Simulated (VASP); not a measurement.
Write the native input for VASP 6.6.1 that does the following.

* Task: relaxation of cell and atoms
* Functional: optB86b-vdW
* Potentials or basis: VASP PAW PBE potentials, release 64 (Ga_d, P)
* Cutoff: 600 eV
* k mesh: 8 × 8 × 4
* Occupations: fermi-dirac, width 0.05 eV
* Spin: no spin polarisation
* Further INCAR settings: ALGO = Normal; EDIFF = 1e-06; IBRION = 2; EDIFFG = -0.01; NSW = 40; ISIF = 3

The structure of GaP lies in POSCAR:

```
GaP
1.0
    3.8417188846      0.0000000000      0.0000000000
   -1.9208594423      3.3270261483      0.0000000000
    0.0000000000      0.0000000000      6.3329327300
Ga P
2 2
Direct
    0.3333333333      0.6666666667      0.0000544900
    0.6666666667      0.3333333333      0.5000544900
    0.3333333333      0.6666666667      0.3739455100
    0.6666666667      0.3333333333      0.8739455100
```

Measurements of this composition are mostly on another form, of space group No. 216.

These files were run (other wordings do the same):

INCAR

```
PREC = Accurate ; ENCUT = 600
EDIFF = 1E-6 ; ISMEAR = -1
SIGMA = 0.05 ; LREAL = False
LASPH = True ; NELM = 100
ALGO = Normal ; ISIF = 3
LWAVE = False ; LCHARG = False
GGA = MK ; LUSE_VDW = True
AGGAC = 0.0 ; PARAM1 = 0.1234
PARAM2 = 1.0 ; IBRION = 2
NSW = 40 ; EDIFFG = -0.01
```

KPOINTS

```
regular mesh
0
Gamma
  8 8 4
```

Potentials or basis: VASP PAW PBE potentials, release 64 (Ga_d, P).

Launch:

```bash
$ cat potpaw_PBE.64/Ga_d/POTCAR potpaw_PBE.64/P/POTCAR > POTCAR
$ mpirun -np 1 vasp_std > vasp.out
```

Results of the run:

| Property | Result |
| --- | --- |
| Relaxed volume | 20.47 Å³/atom |
| Relaxed cell | a = 3.856 Å, b = 3.856 Å, c = 6.360 Å, α = 90.00°, β = 90.00°, γ = 120.00° |
| Space group after relaxing (to 0.05 Å) | P6_3mc (No. 186) |
| Energy gained by relaxing | 0.7 meV/atom |
| Ionic steps | 3 |
| Pressure after relaxing | 0.0 GPa |
| Largest force after relaxing | 0.004 eV/Å |
| Band gap on the k mesh | 1.31 eV, direct |

Caveat: the PAW data sets were made with another functional, which shifts forces and pressure a little.

Wall time 2.9 min on 1 thread of AMD EPYC 9R45 (Zen 5), on a shared host, peak memory 0.52 GiB.
